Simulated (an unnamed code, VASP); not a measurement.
**HgS in VASP and in the unnamed code**

```
CELL_PARAMETERS angstrom
0.00000 2.92585 2.92585
2.92585 0.00000 2.92585
2.92585 2.92585 0.00000
ATOMIC_POSITIONS crystal
Hg 0.00000 0.00000 0.00000
S 0.75000 0.75000 0.75000
```

Measurements of this composition are mostly on another form, of space group No. 152.

Alike in both runs: task relaxation of cell and atoms; functional BLYP; dispersion D4; k mesh 8 × 8 × 8; occupations fermi-dirac, width 0.05 eV; no spin polarisation.

|  | VASP | unnamed code |
| --- | --- | --- |
| version | VASP 6.6.1 | unnamed code |
| potentials or method | VASP PAW PBE potentials, release 64 (Hg, S) | unnamed-code PAW |
| plane-wave cutoff (eV) | 600 | 420 |
| valence electrons in the cell | 18 | 26 |

The unnamed code gave:

- relaxed volume (Å³/atom): 26.69
- relaxed cell length with the largest relative difference (Å): 4.226
- energy change over the relaxation (meV/atom): -19

Question: What did VASP give for the same quantities?

Answer: Relaxed volume (Å³/atom): 26.91; relaxed cell length with the largest relative difference (Å): 4.238; energy change over the relaxation (meV/atom): -24.

The two sets of potentials don't hold the same shells in valence.

Caveats: the PAW data sets were made with another functional, which shifts forces and pressure a little (VASP); pairwise dispersion overbinds metals, which lowers pressure and volume (VASP); the plane-wave basis is chosen anew once the cell has moved, so the energies of steps on either side of that aren't comparable (unnamed code); the PAW data sets come from PBE, with cores solved anew for the run's functional, which leaves a small shift of forces and pressure (unnamed code). Zero-point motion and thermal expansion aren't in these numbers. The runs have no spin-orbit coupling, so splittings on Hg are missing.

Time and hardware:

- unnamed code: 8.3 s of wall time on 2 threads of an Intel Xeon at 2.5 GHz (Skylake/Cascade Lake), started by `dft run input.yaml --threads 2 --pin off --max-ram 5632MiB --backend cpu --events-out ev --progress --plain --runs-dir out`.

Each run was timed once on a host shared with other jobs, which can slow it. The unnamed code's time covers its whole relaxation, of 3 steps. The unnamed code was a development build.
